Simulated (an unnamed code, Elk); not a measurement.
Density of states of BeCo

Space group Pm-3m (No. 221). a = 2.572 Å, b = 2.572 Å, c = 2.572 Å, α = 90.00°, β = 90.00°, γ = 90.00°
| atom | site | symmetry | x | y | z |
| --- | --- | --- | --- | --- | --- |
| Be | 1a | m-3m | 0.0000 | 0.0000 | 0.0000 |
| Co | 1b | m-3m | 0.5000 | 0.5000 | 0.5000 |

The runs use the primitive cell with vectors (2.572, 0.000, 0.000), (0.000, 2.572, 0.000), (0.000, 0.000, 2.572) Å, to which the k mesh refers.

Structure from Materials Project entry mp-2773 (possibly hypothetical), not relaxed further.

Runs of this kind can end on a higher state of the open shell or of the magnetic order, so this needn't be the ground state of the method.

Method: DFT, PBE, all-electron APW+lo, Dirac cores, scalar-relativistic bands (Elk 11.2.3 with local patches).

Settings: a Γ-centred 11×11×11 k mesh, Fermi–Dirac smearing of 0.0272 eV, R·Kmax = 8 on the mean sphere radius, lmax = 10, spin-polarised from start moments Co2 down, ending with a cell moment of -0.39 μB; the unnamed code's LAPW agrees with Elk's plain run of this crystal in finding no gap and within 0.2 μB a magnetic atom in the moment (where the two part, Elk's levels and gaps are left out).

(1) Which of the resolved shells contributes most within 0.3 eV of the Fermi level?

(2) Where is the centre of the filled Co d states between -15 eV and the top of the filled states?

(3) Tabulate the density of states.

## Answers

(1) Co d, with 87 % of all states there; Co p follows with 3 %.

(2) -1.71 eV from the Fermi level.

(3) States per eV and cell, averaged over 0.4 eV, from -9.8 to 6.6 eV, with energies (bin centres) from the Fermi level; empty bins are left out. The partial columns, the largest 4 alone, are parts inside the muffin-tin spheres by angular momentum, or the part between the spheres (interstitial), summed over atoms of an element and both spins.
```
E (eV)  spin-up  spin-down  Co d  interstitial  Be p  Co p
  -9.7     0.01       0.01  0.00          0.01  0.00  0.00
  -9.3     0.04       0.04  0.00          0.04  0.00  0.00
  -8.9     0.06       0.06  0.00          0.06  0.00  0.00
  -8.5     0.08       0.08  0.00          0.08  0.00  0.01
  -8.1     0.09       0.09  0.00          0.10  0.01  0.01
  -7.7     0.11       0.11  0.00          0.11  0.01  0.01
  -7.4     0.12       0.13  0.01          0.13  0.01  0.02
  -7.0     0.14       0.14  0.01          0.14  0.02  0.02
  -6.6     0.16       0.17  0.02          0.16  0.02  0.02
  -6.2     0.20       0.21  0.04          0.19  0.03  0.03
  -5.8     0.22       0.22  0.05          0.20  0.03  0.03
  -5.4     0.22       0.23  0.07          0.21  0.03  0.04
  -5.0     0.24       0.28  0.12          0.22  0.03  0.04
  -4.7     0.32       0.45  0.28          0.29  0.04  0.05
  -4.3     0.48       0.49  0.43          0.33  0.05  0.06
  -3.9     0.48       0.53  0.43          0.35  0.06  0.08
  -3.5     0.65       0.86  0.75          0.46  0.12  0.08
  -3.1     0.89       1.03  1.09          0.51  0.14  0.09
  -2.7     0.98       1.19  1.49          0.45  0.10  0.08
  -2.3     1.16       1.03  1.60          0.40  0.09  0.08
  -2.0     0.90       0.70  1.15          0.29  0.08  0.07
  -1.6     0.69       1.30  1.54          0.28  0.07  0.07
  -1.2     1.20       1.55  2.32          0.28  0.07  0.05
  -0.8     1.35       1.98  2.94          0.26  0.05  0.04
  -0.4     1.95       1.49  3.05          0.25  0.05  0.06
   0.0     1.56       0.55  1.84          0.16  0.03  0.05
   0.4     0.66       0.25  0.75          0.09  0.02  0.04
   0.7     0.24       0.17  0.29          0.06  0.02  0.03
   1.1     0.18       0.28  0.31          0.07  0.03  0.03
   1.5     0.34       0.47  0.56          0.12  0.05  0.05
   1.9     0.50       0.39  0.58          0.15  0.06  0.06
   2.3     0.39       0.32  0.40          0.15  0.06  0.06
   2.7     0.31       0.27  0.29          0.14  0.06  0.06
   3.1     0.27       0.24  0.23          0.13  0.06  0.06
   3.4     0.23       0.21  0.18          0.13  0.06  0.06
   3.8     0.20       0.18  0.14          0.11  0.05  0.05
   4.2     0.16       0.14  0.11          0.10  0.05  0.05
   4.6     0.13       0.10  0.07          0.08  0.04  0.03
   5.0     0.08       0.07  0.04          0.05  0.03  0.02
   5.4     0.06       0.05  0.03          0.04  0.02  0.02
   5.8     0.04       0.04  0.02          0.03  0.02  0.01
   6.1     0.05       0.07  0.03          0.04  0.02  0.02
   6.5     0.11       0.16  0.08          0.09  0.05  0.04
```

Wall time with 2 atoms in the input: unnamed code, 28 s, on one thread (processor not recorded). Time covers all that its run computed. The unnamed code was a development build.
